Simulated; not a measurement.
**Relaxation of Si2N2O**

The calculation used DFT PBE, scalar-relativistic, plane waves, PAW. Run with 420 eV cutoff, 6×6×6 k-mesh, Gaussian smearing of 0.02 eV, no spin polarisation.

What was changed: strain along c alone, the other axes held, atoms relaxed: +3.0 %.

Command:

```bash
dft run input.yaml --threads 2 --pin off --max-ram 5120MiB --backend cpu --events-out ev --progress --plain --runs-dir out
```

Input:

```yaml
crystal:
  lattice:
    - [4.4816174733, -2.7741297247, 0.0]
    - [4.4816174733, 2.7741297247, 0.0]
    - [0.0, 0.0, 5.0435402251]
  atoms:
    - { symbol: Si, position: [0.0289567597, 0.327075465, 0.2755745461] }
    - { symbol: Si, position: [0.9710432403, 0.672924535, 0.7755745461] }
    - { symbol: Si, position: [0.672924535, 0.9710432403, 0.2755745461] }
    - { symbol: Si, position: [0.327075465, 0.0289567597, 0.7755745461] }
    - { symbol: "N", position: [0.0988176282, 0.3444537627, 0.6165343906] }
    - { symbol: "N", position: [0.9011823718, 0.6555462373, 0.1165343906] }
    - { symbol: "N", position: [0.6555462373, 0.9011823718, 0.6165343906] }
    - { symbol: "N", position: [0.3444537627, 0.0988176282, 0.1165343906] }
    - { symbol: O, position: [0.7955306542, 0.2044693458, 0.2317821268] }
    - { symbol: O, position: [0.2044693458, 0.7955306542, 0.7317821268] }
basis:
  ecutwfc: 420
kpoints:
  mp_grid: { grid: [6, 6, 6] }
hamiltonian:
  xc: pbe
scf:
  occupations: { method: gaussian, width: 0.02 }
output:
  forces: true
  stress: true
  eigenvalues: true
relax:
  adjacent_minimum: "off"
  f_tol: 0.008
  max_steps: 40
```

F is the free energy.

Steps:

```csv
step,F − F(1) (eV),largest force component (eV/Å)
1,0.0000,0.210
2,-0.0044,0.151
3,-0.0094,0.041
4,-0.0103,0.020
5,-0.0104,0.001
```

Relaxed structure:

```xyz
10
Lattice="4.4816 -2.7741 0.0000 4.4816 2.7741 0.0000 0.0000 0.0000 5.0435" Properties=species:S:1:pos:R:3 pbc="T T T"
Si    1.6044    0.8195    1.3892
Si    7.3588   -0.8195    3.9109
Si    7.3588    0.8195    1.3892
Si    1.6044   -0.8195    3.9109
N     2.0063    0.6783    3.0945
N     6.9570   -0.6783    0.5728
N     6.9570    0.6783    3.0945
N     2.0063   -0.6783    0.5728
O     4.4816   -1.6697    1.2004
O     4.4816    1.6697    3.7222
```

The structure is orthorhombic, space group Cmc2_1 (No. 36). The conventional cell has a = 8.963 Å, b = 5.548 Å, c = 5.044 Å, α = 90.00°, β = 90.00°, γ = 90.00°. Si (site symmetry 1) is surrounded by 1 O at 1.64 Å and 3 N at 1.75 to 1.76 Å. N (site symmetry 1) has 3 Si at 1.75 to 1.76 Å as nearest neighbours. O (site symmetry m) has 2 Si at 1.64 Å as nearest neighbours.

The run converged. It took 98 s on 2 threads of Intel(R) Xeon(R) Processor @ 2.50GHz (Skylake/Cascade Lake) (shared host), peak memory 0.51 GiB.